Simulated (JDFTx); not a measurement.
Crystal: HgS.

```xyz
2
Lattice="0.0000 2.7908 2.7908 2.7908 0.0000 2.7908 2.7908 2.7908 0.0000" Properties=species:S:1:pos:R:3 pbc="T T T"
Hg    0.0000    0.0000    0.0000
S     2.7908    2.7908    2.7908
```

Measurements of this composition are mostly on another form, of space group No. 152.

Program: JDFTx 1.7.0 (patched build). Alike in all runs: no spin polarisation; cell as given; smearing fermi-dirac 0.05 eV. Hardware: 1 thread of Arm Neoverse V1, with other jobs on the host.

Question: Order these runs on this cell by their wall time, lowest first.
A. task single point; level LDA; potentials or basis PseudoDojo-SR-LDA-0.4.1-standard; k mesh 8 × 8 × 8; cutoff (eV) 816; max SCF steps 100; SCF threshold on the energy 1e-09 Ha; solver of the electrons scf; further solve for the empty bands yes; mesh quality not flagged
B. task band structure; level LDA; potentials or basis PseudoDojo-SR-LDA-0.4.1-standard; k mesh 8 × 8 × 8; cutoff (eV) 816; band ratio of the Davidson solver 1.3; max SCF steps 30; SCF threshold on the energy 1e-06 Ha; solver of the electrons minimize; further solve for the empty bands no; mesh quality not flagged
C. task band structure; level r2SCAN; potentials or basis SG15-PBE-1.2; k mesh 5 × 5 × 5; cutoff (eV) 1088; band ratio of the Davidson solver 1.3; max SCF steps 30; SCF threshold on the energy 1e-06 Ha; solver of the electrons minimize; further solve for the empty bands no; mesh quality coarse

Answer: B (30 s), A (78 s), C (250 s).

Caveats: some runs use coarse meshes.

Runs at the PBE level aren't shown here.
